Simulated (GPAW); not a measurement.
The system is TaS2.

```xyz
6
Lattice="3.3385 0.0000 0.0000 -1.6693 2.8912 0.0000 0.0000 0.0000 12.5511" Properties=species:S:1:pos:R:3 pbc="T T T"
Ta    0.0000    0.0000    9.4133
Ta    0.0000    0.0000    3.1378
S     0.0000    1.9275    4.6874
S     1.6693    0.9637    7.8637
S     1.6693    0.9637   10.9630
S     0.0000    1.9275    1.5881
```

The cell is a database's computed one.

* Program: GPAW 26.7.0
* Task: relaxation of cell and atoms
* Functional: PBEsol
* Dispersion: D4
* Potentials or basis: PAW data sets generated in the run's folder for this functional
* Cutoff: 600 eV
* Basis: pw
* k mesh: 6 × 6 × 2
* Occupations: fermi-dirac, width 0.05 eV
* Spin: no spin polarisation

At the start: pressure -3.9 GPa; volume 20.19 Å³/atom.

Task: Where does the relaxation end?

Result: Over 11 steps the energy falls by 28.4 meV/atom and the volume is 17.89 Å³/atom (-11.4 %); space group P6_3/mmc (No. 194, to 0.05 Å).

Step by step:
```tsv
step	energy change (eV)	largest force (eV/Å)	pressure (GPa)	volume (Å³)
1	0.0000	0.0348	-3.87	121.15
2	-0.0113	0.0689	-3.50	120.73
3	-0.0758	0.3447	0.49	116.16
4	-0.0826	0.2722	0.37	115.84
5	-0.0936	0.0184	-0.40	115.15
6	-0.0949	0.0029	-0.48	115.04
7	-0.1139	0.2065	-1.19	113.06
8	-0.1368	0.3542	-1.53	110.01
9	-0.1552	0.3410	-1.24	107.52
10	-0.1677	0.1699	-0.57	106.58
11	-0.1701	0.0034	-0.11	107.33
```

Final structure:
```
CELL_PARAMETERS angstrom
3.27611 0.00000 0.00002
-1.63805 2.83720 -0.00002
0.00006 -0.00003 11.54664
ATOMIC_POSITIONS crystal
Ta 0.00000 0.00000 0.75000
Ta 0.00000 0.00000 0.25000
S 0.33333 0.66667 0.38552
S 0.66667 0.33333 0.61448
S 0.66667 0.33333 0.88552
S 0.33333 0.66667 0.11448
```

Caveat: the k mesh is coarse (spacing up to 0.36 Å⁻¹), so the values aren't converged; the real-space grid changes only in steps as the cell moves.

Run time: the PBEsol+D4 cell relaxation behind this (6 atoms in its input) took 9 min (wall time) on one thread of Intel Xeon Platinum 8488C (Sapphire Rapids). The host was shared with other jobs, which can slow a run.
